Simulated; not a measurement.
**TlS: reading a single point**

```yaml
crystal:
  lattice:
    - [-3.92801, 3.92801, 3.43058]
    - [3.92801, -3.92801, 3.43058]
    - [3.92801, 3.92801, -3.43058]
  atoms:
    - { symbol: Tl, position: [0.75000, 0.25000, 0.50000] }
    - { symbol: Tl, position: [0.25000, 0.75000, 0.50000] }
    - { symbol: Tl, position: [0.25000, 0.25000, 0.00000] }
    - { symbol: Tl, position: [0.75000, 0.75000, 0.00000] }
    - { symbol: S, position: [0.67900, 0.17900, 0.85800] }
    - { symbol: S, position: [0.17900, 0.32100, 0.50000] }
    - { symbol: S, position: [0.32100, 0.82100, 0.14200] }
    - { symbol: S, position: [0.82100, 0.67900, 0.50000] }
```

Single point with PBE, no spin polarisation. Cutoff 420 eV, PAW datasets, 7×7×7 Γ-centred k mesh, fermi-dirac filling (width 0.1 eV).

(1) Which orbitals make up the band edges?

(2) Is it stable against the elements?

(3) Is the cell too large or too small?

(4) Is there a gap, and of what kind?

(5) Describe some of the short contacts.

Origin: a database entry at a rescaled volume. Caveats: no spin-orbit coupling, which can shift this gap by tenths of an eV.

Results:

(1) Within 0.7 eV of the edges, the states project mainly on S p (72 %) and Tl s (23 %) below the gap and on S p (51 %), Tl s (31 %) and Tl p (12 %) above it.

(2) -0.20 eV an atom against the elements' usual phases (free molecules for gases, crystals otherwise, with no correction for O₂ or N₂), so it is bound against them; other compounds may still compete. Relaxing would lower it.

(3) The pressure is 0.4 GPa (compression positive), so with the atoms held at these fractions the cell is close to zero pressure.

(4) The gap is 0.25 eV, indirect (the least direct gap found is 0.80 eV).

(5) Tl–S at 2.63 Å: least valence density 0.41 e/Å³ and ELF 0.36 there. Tl–Tl at 3.43 Å: least valence density 0.09 e/Å³ and ELF 0.08 there, a closed-shell (ionic or weak) contact. These are pseudo-fields; inside the PAW spheres they differ from the all-electron ones.

Time and hardware: the run behind this (8 atoms in its input) took 70 s of wall time on one thread (processor not recorded). The program was a development build.
